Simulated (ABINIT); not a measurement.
# ZrTiN2 (R-3m) in ABINIT: reference runs

Reference runs on ZrTiN2: the cell as given.

Program: ABINIT 10.8.3 (patched build). These are calculated values, not measurements. Logs are shortened: lines on timing, memory, paths and dates and some standing lists are left out, and cuts for length are marked. The log counts tension as positive stress, the text compression.

**1. The structure**

Symmetry: R-3m, No. 166, trigonal system. The conventional cell has a = 3.148 Å, b = 3.148 Å, c = 15.354 Å, α = 90.00°, β = 90.00°, γ = 120.00°. Zr (site symmetry -3m) has 6 N at 2.28 Å as nearest neighbours. Ti (site symmetry -3m) is surrounded by 6 N at 2.17 Å. Around N (site symmetry 3m) lie 3 Ti at 2.17 Å and 3 Zr at 2.28 Å.

The cell comes from a database or a generator and needn't be the stable form of this composition.

**2. Single point, PBEsol**

Input file run.abi:

```
# Pseudopotentials
pp_dirpath "./"
pseudos "Zr.upf, Ti.upf, N.upf"

# Structure
acell 5.4312439082 5.4312439082 5.4312439082 Angstrom
rprim
     0.2897885182     0.1673094790     0.9423535180
    -0.2897885182     0.1673094790     0.9423535180
     0.0000000000    -0.3346189580     0.9423535180
ntypat 3
znucl 40 22 7
natom 4
typat 1 2 3 3
xred
     0.5000000000     0.5000000000     0.5000000000
     0.0000000000     0.0000000000     0.0000000000
     0.2563260000     0.2563260000     0.2563260000
     0.7436740000     0.7436740000     0.7436740000

# Plane-wave basis
ecut 42.0

# k points
kptopt 1
ngkpt 10 10 10
nshiftk 1
shiftk 0.0 0.0 0.0

# Exchange and correlation
ixc -116133

# Bands and occupations
nband 21
occopt 3
tsmear 0.00183747

# SCF cycle
nstep 100
tolvrs 1.0e-10

# Output
iomode 3
prtwf 0
prteig 0
prtebands 0
enunit 2
prtden 1
prtvha 1
prtvclmb 1
prtpot 1
prtelf 1
```

Potentials or basis: PseudoDojo NC SR PBEsol v0.4.1 standard.

The run is started by

```console
> mpirun --bind-to none -np 4 abinit run.abi > log 2>&1
```

run.abo:

```text
.Version 10.8.3 of ABINIT
 Symmetries : space group R-3 m (#166); Bravais hR (rhombohedral)
================================================================================
 Values of the parameters that define the memory need of the present run
     intxc =       0    ionmov =       0      iscf =       7    lmnmax =       6
     lnmax =       6     mgfft =      60  mpssoang =       3    mqgrid =    3001
     natom =       4  nloc_mem =       1    nspden =       1   nspinor =       1
    nsppol =       1      nsym =      12    n1xccc =    2501    ntypat =       3
    occopt =       3   xclevel =       2
       mpw =        3879          nfft =      216000          nkpt =         116
================================================================================
================================================================================

--------------------------------------------------------------------------------
------------- Echo of variables that govern the present computation ------------
--------------------------------------------------------------------------------
 -outvars: echo values of preprocessed input variables --------
            acell      1.0263563510E+01  1.0263563510E+01  1.0263563510E+01 Bohr
              amu      9.12240000E+01  4.78800000E+01  1.40067400E+01
             ecut      4.20000000E+01 Hartree
           enunit           2
                       outvar_i_n : Printing only first  50 k-points.
              ixc     -116133
                       outvar_i_n : Printing only first  50 k-points.
         kptrlatt       10    0    0      0   10    0      0    0   10
          kptrlen      5.94852572E+01
            natom           4
            nband          21
            ngfft          60      60      60
             nkpt         116
            nstep         100
             nsym          12
           ntypat           3
                       prtocc : prtvol=0, do not print more k-points.
           occopt           3
        prtebands           0
           prteig           0
           prtelf           1
           prtpot           1
         prtvclmb           1
           prtvha           1
            prtwf           0
            rprim      2.8978851820E-01  1.6730947900E-01  9.4235351800E-01
                      -2.8978851820E-01  1.6730947900E-01  9.4235351800E-01
                       0.0000000000E+00 -3.3461895800E-01  9.4235351800E-01
          spgroup         166
           tolvrs      1.00000000E-10
           tsmear      1.83747000E-03 Hartree
            typat      1  2  3  3
                       outvars : Printing only first  50 k-points.
           xangst      3.0131270703E-17 -1.6615135099E-17  7.6772277060E+00
                       0.0000000000E+00  0.0000000000E+00  0.0000000000E+00
                       1.0530006698E-17  2.7097450122E-17  3.9357461379E+00
                      -9.0179376181E-18  2.5894484343E-16  1.1418709274E+01
            xcart      5.6939849454E-17 -3.1398054883E-17  1.4507857771E+01
                       0.0000000000E+00  0.0000000000E+00  0.0000000000E+00
                       1.9898828764E-17  5.1206759440E-17  7.4374823018E+00
                      -1.7041432319E-17  4.8933483580E-16  2.1578233239E+01
             xred      5.0000000000E-01  5.0000000000E-01  5.0000000000E-01
                       0.0000000000E+00  0.0000000000E+00  0.0000000000E+00
                       2.5632600000E-01  2.5632600000E-01  2.5632600000E-01
                       7.4367400000E-01  7.4367400000E-01  7.4367400000E-01
            znucl       40.00000   22.00000    7.00000

================================================================================

 chkinp: Checking input parameters for consistency.

================================================================================
== DATASET  1 ==================================================================

--- !DatasetInfo
iteration_state: {dtset: 1, }
dimensions: {natom: 4, nkpt: 116, mband: 21, nsppol: 1, nspinor: 1, nspden: 1, mpw: 3879, }
cutoff_energies: {ecut:  42.0, pawecutdg:  -1.0, }
electrons: {nelect:   3.40000000E+01, charge:   0.00000000E+00, occopt:   3.00000000E+00, tsmear:   1.83747000E-03, }
meta: {optdriver: 0, ionmov: 0, optcell: 0, iscf: 7, paral_kgb: 0, }
...

 Real(R)+Recip(G) space primitive vectors, cartesian coordinates (Bohr,Bohr^-1):
 R(1)=  2.9742629  1.7171915  9.6719052  G(1)=  0.1681089  0.0970577  0.0344641
 R(2)= -2.9742629  1.7171915  9.6719052  G(2)= -0.1681089  0.0970577  0.0344641
 R(3)=  0.0000000 -3.4343829  9.6719052  G(3)=  0.0000000 -0.1941154  0.0344641
[... 93 lines left out ...]
- [  3.54949759E-04,   0.00000000E+00,   0.00000000E+00, ]
- [  0.00000000E+00,   3.54949757E-04,   0.00000000E+00, ]
- [  0.00000000E+00,   0.00000000E+00,   3.30221478E-04, ]
pressure_GPa:  -1.0200E+01
xred      :
- [  5.0000E-01,   5.0000E-01,   5.0000E-01, Zr]
- [  0.0000E+00,   0.0000E+00,   0.0000E+00, Ti]
- [  2.5633E-01,   2.5633E-01,   2.5633E-01,  N]
- [  7.4367E-01,   7.4367E-01,   7.4367E-01,  N]
cartesian_forces: # hartree/bohr
- [ -0.00000000E+00,  -0.00000000E+00,  -0.00000000E+00, ]
- [ -0.00000000E+00,  -0.00000000E+00,  -0.00000000E+00, ]
- [  3.50878502E-20,   1.67020985E-20,  -3.43604109E-03, ]
- [ -3.50878502E-20,  -1.67020985E-20,   3.43604109E-03, ]
force_length_stats: {min:   0.00000000E+00, max:   3.43604109E-03, mean:   1.71802055E-03, }
...

 Integrated electronic density in atomic spheres:
 ------------------------------------------------
 Atom  Sphere_radius  Integrated_density
    1        2.00000          8.42087232
    2        2.00000          9.49767986
    3        2.00000          5.16670637
    4        2.00000          5.16670637
================================================================================

 ----iterations are completed or convergence reached----

 Mean square residual over all n,k,spin=   79.601E-08; max=  28.431E-05
 reduced coordinates (array xred) for    4 atoms
       0.500000000000      0.500000000000      0.500000000000
       0.000000000000      0.000000000000      0.000000000000
       0.256326000000      0.256326000000      0.256326000000
       0.743674000000      0.743674000000      0.743674000000
 rms dE/dt=  2.3499E-02; max dE/dt=  3.3233E-02; dE/dt below (all hartree)
    1       0.000000000000      0.000000000000      0.000000000000
    2       0.000000000000      0.000000000000      0.000000000000
    3       0.033233063666      0.033233063666      0.033233063666
    4      -0.033233063666     -0.033233063666     -0.033233063666

 cartesian coordinates (angstrom) at end:
    1      0.00000000000000    -0.00000000000000     7.67722770601251
    2      0.00000000000000     0.00000000000000     0.00000000000000
    3      0.00000000000000     0.00000000000000     3.93574613794272
    4     -0.00000000000000     0.00000000000000    11.41870927408229

 cartesian forces (hartree/bohr) at end:
    1     -0.00000000000000    -0.00000000000000    -0.00000000000000
    2     -0.00000000000000    -0.00000000000000    -0.00000000000000
    3      0.00000000000000     0.00000000000000    -0.00343604109487
    4     -0.00000000000000    -0.00000000000000     0.00343604109487
 frms,max,avg= 1.4027579E-03 3.4360411E-03   0.000E+00  0.000E+00  0.000E+00 h/b

 cartesian forces (eV/Angstrom) at end:
    1     -0.00000000000000    -0.00000000000000    -0.00000000000000
    2     -0.00000000000000    -0.00000000000000    -0.00000000000000
    3      0.00000000000000     0.00000000000000    -0.17668833715166
    4     -0.00000000000000    -0.00000000000000     0.17668833715166
 frms,max,avg= 7.2132712E-02 1.7668834E-01   0.000E+00  0.000E+00  0.000E+00 e/A
 length scales= 10.263563509503 10.263563509503 10.263563509503 bohr
              =  5.431243908200  5.431243908200  5.431243908200 angstroms
 Fermi (or HOMO) energy (hartree) =   0.47507   Average Vxc (hartree)=  -0.47908
 Eigenvalues (hartree) for nkpt= 116  k points:
 kpt#   1, nband= 21, wtk=  0.00100, kpt=  0.0000  0.0000  0.0000 (reduced coord)
  -1.64250   -1.33746   -0.77632   -0.76953   -0.76953   -0.54104   -0.51669   -0.51669
  -0.12931   -0.04112    0.19255    0.27453    0.27453    0.39152    0.39152    0.39445
   0.45650    0.45650    0.45742    0.51101    0.51101
      occupation numbers for kpt#   1
   2.00000    2.00000    2.00000    2.00000    2.00000    2.00000    2.00000    2.00000
   2.00000    2.00000    2.00000    2.00000    2.00000    2.00000    2.00000    2.00000
   1.99992    1.99992    1.99987    0.00000    0.00000
 prteigrs : prtvol=0 or 1, do not print more k-points.

 Fermi (or HOMO) energy (eV) =  12.92734   Average Vxc (eV)= -13.03639
 Eigenvalues (   eV  ) for nkpt= 116  k points:
 kpt#   1, nband= 21, wtk=  0.00100, kpt=  0.0000  0.0000  0.0000 (reduced coord)
 -44.69462  -36.39409  -21.12475  -20.93993  -20.93993  -14.72235  -14.05979  -14.05979
  -3.51863   -1.11883    5.23967    7.47022    7.47022   10.65390   10.65390   10.73348
  12.42198   12.42198   12.44696   13.90536   13.90536
 prteigrs : prtvol=0 or 1, do not print more k-points.

--- !EnergyTerms
iteration_state     : {dtset: 1, }
comment             : Components of total free energy in Hartree
kinetic             :  5.17389518950683E+01
hartree             :  1.86006001373868E+01
xc                  : -2.47426207848316E+01
Ewald energy        : -1.07685357777330E+02
psp_core            :  5.06886677685379E+00
local_psp           : -7.77016250645226E+01
non_local_psp       :  3.87621787364876E+00
internal            : -1.30844966943727E+02
'-kT*entropy'       : -4.24578633745782E-04
total_energy        : -1.30845391522361E+02
total_energy_eV     : -3.56048448722156E+03
band_energy         : -9.75441853738480E+00
...

 Cartesian components of stress tensor (hartree/bohr^3)
  sigma(1 1)=  3.54949759E-04  sigma(3 2)=  0.00000000E+00
  sigma(2 2)=  3.54949757E-04  sigma(3 1)=  0.00000000E+00
  sigma(3 3)=  3.30221478E-04  sigma(2 1)=  0.00000000E+00

-Cartesian components of stress tensor (GPa)         [Pressure= -1.0200E+01 GPa]
- sigma(1 1)=  1.04429825E+01  sigma(3 2)=  0.00000000E+00
- sigma(2 2)=  1.04429824E+01  sigma(3 1)=  0.00000000E+00
- sigma(3 3)=  9.71545132E+00  sigma(2 1)=  0.00000000E+00

== END DATASET(S) ==============================================================
================================================================================

 -outvars: echo values of variables after computation  --------
            acell      1.0263563510E+01  1.0263563510E+01  1.0263563510E+01 Bohr
           etotal     -1.3084539152E+02
            fcart     -0.0000000000E+00 -0.0000000000E+00 -0.0000000000E+00
                      -0.0000000000E+00 -0.0000000000E+00 -0.0000000000E+00
                       3.5087850210E-20  1.6702098465E-20 -3.4360410949E-03
                      -3.5087850210E-20 -1.6702098465E-20  3.4360410949E-03
            rprim      2.8978851820E-01  1.6730947900E-01  9.4235351800E-01
                      -2.8978851820E-01  1.6730947900E-01  9.4235351800E-01
                       0.0000000000E+00 -3.3461895800E-01  9.4235351800E-01
           strten      3.5494975894E-04  3.5494975703E-04  3.3022147829E-04
                       0.0000000000E+00  0.0000000000E+00  0.0000000000E+00
           xangst      3.0131270703E-17 -1.6615135099E-17  7.6772277060E+00
                       0.0000000000E+00  0.0000000000E+00  0.0000000000E+00
                       1.0530006698E-17  2.7097450122E-17  3.9357461379E+00
                      -9.0179376181E-18  2.5894484343E-16  1.1418709274E+01
             xred      5.0000000000E-01  5.0000000000E-01  5.0000000000E-01
                       0.0000000000E+00  0.0000000000E+00  0.0000000000E+00
                       2.5632600000E-01  2.5632600000E-01  2.5632600000E-01
                       7.4367400000E-01  7.4367400000E-01  7.4367400000E-01
 Calculation completed.
```

It took 3.9 min on 4 MPI ranks of Intel Xeon 6975P-C (Granite Rapids), shared host; peak memory 0.6 GiB.

What came out:

- Free energy: -3560.4845 eV
- Pressure: -10.2 GPa
- Largest force: 0.177 eV/Å
- Band gap on the k mesh: none (metal or under the smearing width)
- Valence electrons inside the program's atomic spheres: Zr 8.42; Ti 9.50; N 5.17

Forces on the atoms (eV/Å):
```
Zr   0.000  0.000  0.000
Ti   0.000  0.000  0.000
N    0.000  0.000 -0.177
N    0.000  0.000  0.177
```

Levels at points of the mesh, in eV from the Fermi level:
```csv
k point,band 13,band 14,band 15,band 16,band 17,band 18,band 19,band 20,band 21
"(0.00, 0.00, 0.00)",-5.46,-2.27,-2.27,-2.19,-0.51,-0.51,-0.48,0.98,0.98
"(0.50, 0.00, 0.00)",-5.51,-4.62,-4.48,-4.32,-0.45,-0.34,1.62,1.82,3.74
"(0.50, 0.50, 0.00)",-5.40,-5.07,-3.22,-3.17,-3.06,1.52,1.74,2.33,2.33
"(0.50, 0.50, 0.50)",-4.47,-4.47,-4.20,-4.20,0.35,0.35,0.53,0.76,1.32
```
